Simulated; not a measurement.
## Sr3Ti2O7 — quadrupolar parameters

The cell is a COD entry, ions relaxed with PBE at fixed cell.

```cif
data_Sr3Ti2O7
_symmetry_space_group_name_H-M 'I4/mmm'
_symmetry_Int_Tables_number 139
_cell_length_a 3.8990
_cell_length_b 3.8990
_cell_length_c 20.4000
_cell_angle_alpha 90.000
_cell_angle_beta 90.000
_cell_angle_gamma 90.000
loop_
_atom_site_label
_atom_site_type_symbol
_atom_site_symmetry_multiplicity
_atom_site_Wyckoff_symbol
_atom_site_fract_x
_atom_site_fract_y
_atom_site_fract_z
Sr1 Sr 2 b 0.0000 0.0000 0.5000
Sr2 Sr 4 e 0.0000 0.0000 0.3153
Ti Ti 4 e 0.0000 0.0000 0.0979
O6 O 2 a 0.0000 0.0000 0.0000
O7 O 4 e 0.0000 0.0000 0.1942
O9 O 8 g 0.0000 0.5000 0.0963
```

One atom of each set is listed; the run and its k-mesh use a cell of 12 atoms with edges of 10.57, 10.57, 10.57 Å.

Computed with an electronic-structure code: DFT, r2SCAN, plane waves and PAW (field gradients read without the response of the frozen cores, which leaves them typically 4 to 6 % off), scalar-relativistic, 500 eV cutoff, Γ-centred 7×7×7 k-points, Fermi–Dirac smearing 0.02 eV.

V_zz is the principal component of the electric field gradient with the largest magnitude, η = (V_xx − V_yy)/V_zz and C_Q = eQV_zz/h.

⁸⁷Sr: I = 9/2, Q = 305.0 mb; ⁴⁷Ti: I = 5/2, Q = 302.0 mb; 17O: I = 5/2, Q = -25.58 mb. Q values from Pyykkö, Mol. Phys. 116, 1328 (2018).

Question: What field gradients does the calculation give at each kind of site?

Answer: 

| site | atoms | first shell | V_zz (10²¹ V/m²) | η | C_Q (MHz) |
| --- | --- | --- | --- | --- | --- |
| Sr1 | 1 | 12 O at 2.76–2.77 Å | 1.31 | 0.00 | 9.67 |
| Sr2 | 2 | 9 O at 2.47–2.76 Å | -4.67 | 0.00 | -34.5 |
| Ti | 2 | 6 O at 1.95–2.00 Å | 0.11 | 0.00 | 0.794 |
| O6 | 1 | 2 Ti at 2.00 Å, angle 180°; also 4 Sr at 2.76 Å | 1.93 | 0.00 | -1.19 |
| O7 | 2 | 1 Ti at 1.97 Å; also 5 Sr at 2.47–2.76 Å | -0.42 | 0.00 | 0.257 |
| O9 | 4 | 2 Ti at 1.95 Å, angle 178°; also 4 Sr at 2.66–2.77 Å | 1.60 | 0.38 | -0.991 |

An axis of threefold or higher order runs through Sr1, Sr2, Ti, O6 and O7, so V_zz lies along it and η is zero. At O9 V_zz points along the line of its two bonds (within 1°).

Without spin–orbit coupling (the program notes it for Sr) the gradients can shift by some per cent, and by up to a factor of two, as the program warns.

Cost: the run behind this (12 atoms in its input) took 28 s of wall time on one thread of AMD EPYC 9R14 (Zen 4), with a peak memory of 0.91 GiB. Launch command: `dft run input.yaml --threads 1 --pin off --max-ram 3072MiB --backend cpu --events-out ev --progress --plain --runs-dir out`. The host was shared, and the program was a development build.
